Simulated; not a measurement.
All numbers below come from an electronic-structure code, DFT PBE, scalar-relativistic, plane waves, PAW. Settings: cutoff 420 eV, Γ-centred meshes spaced at most about 0.3 Å⁻¹, and about 0.25 Å⁻¹ or finer for metals (2π included), Gaussian smearing. No spin polarisation.

Each guess is relaxed in cell and atoms at zero pressure, on a coarse mesh first where it starts far from rest and then on a converged one. The steps can't lower the symmetry of the start, but it can rise. Energies are static (0 K, no zero-point motion).

This guess for HfCl₄ isn't its lowest structure:

```
CELL_PARAMETERS angstrom
4.98124 0.00000 0.00000
-2.49062 4.31388 0.00000
0.00000 0.00000 6.45328
ATOMIC_POSITIONS crystal
Hf 0.00000 0.00000 0.50470
Cl 0.33333 0.66667 0.57442
Cl 0.66667 0.33333 0.57442
Cl 0.33333 0.66667 0.85520
Cl 0.66667 0.33333 0.85520
```

Problem. What does it relax into?

Solution. P6mm at 27.7 Å³/atom → P6/mmm at 27.6 Å³/atom. Conventional cell: a = 4.624 Å, c = 7.457 Å. Hf has 12 Cl at 3.04 Å; around Cl lie 3 Cl at 2.67 Å, 1 Cl at 2.89 Å and 3 Hf at 3.04 Å.

```
Hf Cl
1.0
     4.62358    0.00000    0.00000
    -2.31179    4.00414    0.00000
     0.00000    0.00000    7.45736
Hf Cl
1 4
Direct
  0.00000 0.00000 0.50000
  0.33333 0.66667 0.30608
  0.66667 0.33333 0.30608
  0.33333 0.66667 0.69392
  0.66667 0.33333 0.69392
```

Problem. How far does this end lie above the lowest form of HfCl₄ relaxed in the same way, and what is that form?

Solution. It lies 1.48 eV/atom above the lowest of the 6 forms computed, a structure that the Crystallography Open Database (COD) lists. Space group P2/c (No. 13), monoclinic, a = 7.035 Å, b = 8.334 Å, c = 6.314 Å, β = 106.8°. Around Hf lie 2 Cl at 2.32 Å, 2 Cl at 2.50 Å and 2 Cl at 2.67 Å; around Cl on its first site lie 1 Hf at 2.50 Å and 1 Hf at 2.67 Å; around Cl on its second site lies 1 Hf at 2.32 Å. That form has 35.4 Å³/atom and a gap of 4.19 eV on its mesh; the guess's end has none. Counting Cl atoms around Hf (those within 1.25 times the shortest such distance or 1.15 times the sum of covalent radii), the guess's end has Hf 12 and the lowest form has Hf 6.

Weakly bound directions are ill-defined at this level, which has no dispersion term (P2/c, P6/mmm), and this can change margins and order among such cells. Spin–orbit coupling, which can matter for Hf, is left out. Kohn–Sham gaps at this level usually fall short of measured ones. The zero gap of P6/mmm may come from the functional, which often closes small gaps. Some candidate types were left out of the draw beforehand, so a known form may be missing.

The relaxation centres Hf between two flat Cl honeycombs but leaves it poorly bonded. Its 12 Cl neighbours at 3.04 Å are well beyond a normal Hf–Cl bond, while Cl–Cl contacts of 2.67 Å are far too short for chloride ions and too long for a Cl₂ bond. Repulsion between filled Cl 3p shells, together with the weak Hf–Cl bonding, probably accounts for most of the 1.48 eV/atom penalty. The same crowding should broaden the Cl 3p band, which suggests why the gap is lost.

The P2/c form instead has the familiar chains of edge-sharing octahedra, with short terminal and longer bridging Hf–Cl bonds. Formally d⁰ Hf(IV) then leaves a filled Cl 3p band below empty Hf 5d states, hence the wide gap. Its cell is clearly wider across the chains than the measured one, probably because the dispersion attraction between them is missing; the energy penalty is too large for that to reverse the order. Whether P6/mmm is a local minimum or a saddle point held by symmetry isn't shown.
